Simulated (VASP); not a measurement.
# TiAl: convergence, partial densities around the Fermi level

TiAl, P4/mmm (no. 123), 2 atoms in the cell. LDA, partial densities in energy windows; PAW potentials Ti_sv, Al (LDA set). VASP 6.6.1.

Wanted: states in the windows, as if all were filled within 5 %; shares of the elements in the window within 0.02.

POSCAR:
```
TiAl
1.0
    2.8373000000      0.0000000000      0.0000000000
    0.0000000000      2.8373000000      0.0000000000
    0.0000000000      0.0000000000      4.0591000000
Ti Al
1 1
Direct
    0.0000000000      0.0000000000      0.0000000000
    0.5000000000      0.5000000000      0.5000000000
```

The series start from k mesh: 12 × 12 × 8; Cutoff ENCUT (eV): 500; Smearing SIGMA (eV): 0.05. Each series keeps the choices made before it, and each single choice may use up half of a tolerance. Times cover all steps of a run.

## k mesh

| k mesh | States in the windows, as if all were filled, largest deviation against the largest value | Shares of the elements in the window, largest deviation | Time (s) |
|---|---|---|---|
| 5 × 5 × 4 | 27 % | 0.042 | 5.5 |
| 8 × 8 × 6 | 4.8 % | 0.015 | 9.1 |
| 12 × 12 × 8 | 5.5 % | 0.008 | 14 |
| 16 × 16 × 12 | 2.6 % | 0.008 | 30 |
| 23 × 23 × 16 (reference) | 0 % | 0.000 | 61 |

Chosen: 23 × 23 × 16; the next looser run is off by more than half of the tolerance, so convergence isn't shown beyond this value.

## Cutoff ENCUT (eV)

| Cutoff ENCUT (eV) | States in the windows, as if all were filled, largest deviation against the largest value | Shares of the elements in the window, largest deviation | Time (s) |
|---|---|---|---|
| 300 | 0.83 % | 0.001 | 27 |
| 400 | 0.41 % | 0.001 | 56 |
| 500 | 0 % | 0.000 | 61 |
| 700 (reference) | 0 % | 0.000 | 83 |

Chosen: 300, the loosest value from which every tighter one stays within half of the tolerance.

## Smearing SIGMA (eV)

| Smearing SIGMA (eV) | States in the windows, as if all were filled, largest deviation against the largest value | Shares of the elements in the window, largest deviation | Time (s) |
|---|---|---|---|
| 0.2 | 2.1 % | 0.003 | 24 |
| 0.05 | 0.42 % | 0.000 | 27 |
| 0.02 (reference) | 0 % | 0.000 | 25 |

Chosen: 0.2.

These runs use the 23 × 23 × 16 mesh, and narrower widths need denser meshes.

The looser choice saves no time here (24 s against 25 s for 0.02).

## All choices together

| Input | States in the windows, as if all were filled, largest deviation against the largest value | Shares of the elements in the window, largest deviation | Time (s) |
|---|---|---|---|
| program defaults, k points 0.5 per Å apart (naive) | 27 % | 0.042 | 3.0 |
| chosen settings | 1.6 % | 0.004 | 24 |
| reference settings throughout | 0 % | 0.000 | 90 |

The chosen settings stay within the tolerance of the reference run, but the reference itself isn't shown to be converged in: k mesh.

The naive input against the chosen one: 5 × 5 × 4 k points instead of 23 × 23 × 16; PREC left to the program instead of Accurate; ENCUT left to the program instead of 300; EDIFF left to the program instead of 1e-6; ISMEAR left to the program instead of 0; SIGMA left to the program instead of 0.2; LASPH left to the program instead of yes; LMAXMIX left to the program instead of 4.

Values of the reference run: States in the windows, as if all were filled: 0.9856, 1.827, 1.487, 1.622 electrons a cell; Shares of the elements in the window: 0.8093, 0.1907, 0.7828, 0.2172, 0.8208, 0.1792, 0.6007, 0.3993.

## The input

INCAR.step1:
```
SYSTEM = TiAl
PREC = Accurate
ENCUT = 300
EDIFF = 1E-6
ISMEAR = 0
SIGMA = 0.2
LASPH = .TRUE.
LREAL = .FALSE.
ALGO = Normal
NELM = 120
LWAVE = .TRUE.
LCHARG = .FALSE.
NBANDS = 18
KPAR = 2
GGA = CA
LMAXMIX = 4
```

INCAR.step2, as INCAR.step1 but for:
```
- LWAVE = .TRUE.
- KPAR = 2
+ ISTART = 1
+ LWAVE = .FALSE.
+ LPARD = .TRUE.
+ NBMOD = -3
+ EINT = -0.25 0.25
```

INCAR.step3, as INCAR.step2 but for:
```
- EINT = -0.25 0.25
+ EINT = -1 0
```

INCAR.step4 to INCAR.step5 change the same tag again: EINT = 0 1, -2 -1.

KPOINTS:
```
Automatic mesh
0
Gamma
  23 23 16
  0 0 0
```

Commands (each step's output is kept before the next begins):
```
cat potpaw_LDA.64/Ti_sv/POTCAR potpaw_LDA.64/Al/POTCAR > POTCAR
cp INCAR.step1 INCAR
mpirun -np 2 vasp_std > vasp.out
cp INCAR.step2 INCAR
mpirun -np 1 vasp_std > vasp.out
cp INCAR.step3 INCAR
mpirun -np 1 vasp_std > vasp.out
cp INCAR.step4 INCAR
mpirun -np 1 vasp_std > vasp.out
cp INCAR.step5 INCAR
mpirun -np 1 vasp_std > vasp.out
```

The chosen input took VASP 6.6.1 24 s on up to 2 cores (Intel Xeon 6975P-C (Granite Rapids)), a shared host.

## An input that fails: no bands or window named, so no partial file is written

It stopped.

Changes against the starting input:
```
(step 2)
- NBMOD = -3
- EINT = -0.25 0.25
```
